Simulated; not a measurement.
## Calculated ⁸⁷Sr nuclear quadrupole resonance for SrZrO3

Cell: a computed structure from the Materials Project (it need not be an observed phase), atoms as given.

```cif
data_SrZrO3
_symmetry_space_group_name_H-M 'Cmcm'
_symmetry_Int_Tables_number 63
_cell_length_a 8.1781
_cell_length_b 8.2686
_cell_length_c 8.2527
_cell_angle_alpha 90.000
_cell_angle_beta 90.000
_cell_angle_gamma 90.000
loop_
_atom_site_label
_atom_site_type_symbol
_atom_site_symmetry_multiplicity
_atom_site_Wyckoff_symbol
_atom_site_fract_x
_atom_site_fract_y
_atom_site_fract_z
Sr1 Sr 4 c 0.5000 0.5119 0.7500
Sr3 Sr 4 c 0.5000 0.0065 0.7500
Zr Zr 8 d 0.2500 0.7500 0.0000
O9 O 8 g 0.7049 0.7457 0.7500
O13 O 8 f 0.5000 0.2889 0.5431
O17 O 8 e 0.2918 0.0000 0.0000
```

One atom of each set is listed; the run and its k-mesh use a cell of 20 atoms with edges of 5.81, 5.81, 8.25 Å.

The numbers come from a DFT calculation (PBE, plane waves and PAW, scalar-relativistic, 420 eV cutoff, Γ-centred 4×4×3 k-points, Fermi–Dirac smearing 0.02 eV).

⁸⁷Sr: I = 9/2, Q = 305.0 mb (year-2017 value). Static lattice, zero field.

Sites with a gradient: Sr1 (2 atoms; 4 O at 2.51–2.56 Å; also 8 O at 2.93–3.27 Å); Sr3 (2 atoms; 12 O at 2.68–3.44 Å).

(1) The simulated spectrum has lines at 2.36, 2.39, 3.47, 3.50, 4.75, 5.19, 7.13, 7.17, 10.1, 12.3 MHz. Sort them into the sets that belong together, and say which site each set most likely comes from.

Answers

(1) For I = 9/2 and η = 0 the lines are |C_Q|/24 times 1, 2, 3 and 4; η shifts the lowest up most. At large η the states mix, and weaker lines appear at sums of the main ones; lines under 5 % of the strongest are left out. Sr1: 5.19, 7.13, 7.17, 10.1, 12.3 MHz (|C_Q| = 62.7 MHz, η = 0.67). Sr3: 2.36, 2.39, 3.47, 3.50, 4.75 MHz (|C_Q| = 23.0 MHz, η = 0.99).

The sites follow from the calculation. Like point charges on the first shell alone (each adding as 1/d³) would give the same order.

Without spin–orbit coupling (the program notes it for Sr) the gradients can shift by some per cent, and by up to a factor of two, as the program warns.

Timing: the run behind this (20 atoms in its input) took 23 s of wall time on one thread of Intel Xeon 6975P-C (Granite Rapids). Launch command: `dft run input.yaml --threads 1 --pin off --max-ram 2560MiB --backend cpu --events-out ev --progress --plain --runs-dir out`. The host was shared, so the time is rough. The program was a development build.
